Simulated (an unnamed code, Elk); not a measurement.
Deforming CuI

```
Cu I
1.0
     0.00000    3.03150    3.03150
     3.03150    0.00000    3.03150
     3.03150    3.03150    0.00000
Cu I
1 1
Direct
  0.75000 0.75000 0.75000
  0.00000 0.00000 0.00000
```

Atoms are numbered in the order listed.

The cell is COD entry 9004456, as deposited and not checked against the literature; nothing was relaxed. It differs from other determinations.

No spin–orbit coupling, which matters for the heavy atoms here.

All numbers below come from Elk 11.2.3 with local patches, DFT, PBE, all-electron APW+lo, Dirac cores, scalar-relativistic bands.

Numerical set-up: a Γ-centred 9×9×9 k mesh, Fermi–Dirac smearing of 0.0272 eV, R·Kmax = 8 on the mean sphere radius, lmax = 10, no spin polarisation; the unnamed code's LAPW agrees with Elk's plain run of this crystal within 0.15 eV in the gap (where the two part, Elk's levels and gaps are left out).

x, y and z are the Cartesian axes of the cell as listed; fractional coordinates follow a strain, and an engineering shear is twice the off-diagonal strain component.

Vzz stands for the principal value of largest size of the field-gradient tensor, whatever its axis.

Spin–orbit coupling is left out, which moves gradients at and beside heavy atoms by some per cent and at worst by a factor of two.

Question: One change gave: Vzz in 10²¹ V/m²: Cu1 0 → 0.32 (η = 0.00), I2 0 → -2.53 (η = 0.00); gap on the k mesh 1.11 → 0.88 eV. Which change was it?
A. equal xy, yz and zx engineering shear strains of +1.5 %
B. atom 2 (I) moved by (0.1000, 0.0000, 0.0000) Å
C. x and y strained by +4 %, z held

Answer: C. For equal xy, yz and zx engineering shear strains of +1.5 %: Vzz in 10²¹ V/m²: Cu1 0 → 0.48 (η = 0.00), I2 0 → 1.03 (η = 0.00); gap on the k mesh 1.11 → 1.09 eV. For atom 2 (I) moved by (0.1000, 0.0000, 0.0000) Å: Vzz in 10²¹ V/m²: Cu1 0 → -0.95 (η = 0.82), I2 0 → 3.52 (η = 0.96); gap on the k mesh 1.11 → 1.10 eV.

Wall time of the runs with 2 atoms in the input: unnamed code, 27 s. They ran on one thread of various Arm Neoverse and Intel Xeon processors (where recorded). The times give a sense of scale. Some hosts were shared, so the times are rough. The unnamed code was a development build.
